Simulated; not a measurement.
Crystal: CuPt.

```xyz
2
Lattice="1.3623 0.7865 4.2445 -1.3623 0.7865 4.2445 0.0000 -1.5730 4.2445" Properties=species:S:1:pos:R:3 pbc="T T T"
Pt    0.0000    0.0000    6.3667
Cu    0.0000    0.0000    0.0000
```

The cell comes from a database or a generator and needn't be the stable form of this composition.

Base run:

- Program: an electronic-structure code
- Functional: PBEsol
- Potentials or basis: built-in PAW
- Cutoff: 420 eV
- Density cutoff: 1680 eV
- k mesh: 11 × 11 × 11
- Occupations: fermi-dirac, width 0.05 eV
- Spin: no spin polarisation

Its results: band gap on the k mesh none (metal or under the smearing width); pressure -3.9 GPa.

The run is repeated on the same cell with these changes: functional from PBEsol to r2SCAN; cutoff from 420 eV to 500 eV; density cutoff from 1680 eV to 2000 eV. What comes out?

Band gap on the k mesh none (metal or under the smearing width); pressure -0.4 GPa.

Caveats: the PAW data sets come from PBE, with cores solved anew for the run's functional, which leaves a small shift of forces and pressure.

Not every run made on this cell is shown here.

Wall time of the runs with 2 atoms in the input: PBEsol band structure, 4.3 s on 2 threads of AMD EPYC 7R13 (Zen 3); r2SCAN band structure, 9.1 s on 2 threads of Arm Neoverse V2. The times give a sense of scale, and aren't a controlled comparison. The hosts were shared, so the times are rough. The program was a development build.
